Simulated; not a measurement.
## Structures of FeSb: which is lowest?

Plane-wave DFT with scalar-relativistic PAW potentials, cutoff 500 eV, Γ-centred meshes chosen by cell and gap, Gaussian smearing with energies taken to zero width. Every cell was relaxed (cell and atoms) in a run of its own, within the symmetry of its start. Functional: r2SCAN.

Relaxed structures (starts from databases or built by putting these elements on another compound's sites):
A. Fm-3m, 2 atoms in the computed cell, a = 5.486 Å; sites (symmetry × multiplicity) Fe m-3m × 4, Sb m-3m × 4; start: built
B. P6_3/mmc, 4 atoms in the computed cell, a = 4.130 Å, c = 5.062 Å; sites (symmetry × multiplicity) Fe -3m. × 2, Sb -6m2 × 2; start: database

Q: Rank them by energy. Could pressure change the order?

A:
| structure | group | E − E(lowest) (meV/atom) | V (Å³/atom) | gap on mesh (eV) |
| --- | --- | --- | --- | --- |
| B | P6_3/mmc | 0.0 | 18.69 | 0.00 |
| A | Fm-3m | 322 | 20.64 | 0.00 |

B is lowest, 322 meV/atom under A. The lowest is also the densest of these, so pressure wouldn't bring one of the others in at first order. Other structures may lie lower than all of these, and vibrations aren't counted.

The state reached may not be the lowest one. Spin-orbit coupling is left out, which matters for the bands of heavy elements. Only parallel moments were tried here. Magnetic cells started from one order each; another order can shift an energy by tens of meV per atom.

Cost: of two timed runs behind this (r2SCAN cell relaxation; inputs of 2 to 4 atoms), the shorter took 88 s of wall time and the longer 17 min, on one thread of Arm Neoverse V2 or Intel Xeon at 2.5 GHz (Skylake/Cascade Lake). Launch command: `dft run input.yaml --threads 1 --pin off --max-ram 2560MiB --backend cpu --events-out ev --progress --plain --runs-dir out`. The hosts were shared with other jobs. The program was a development build.
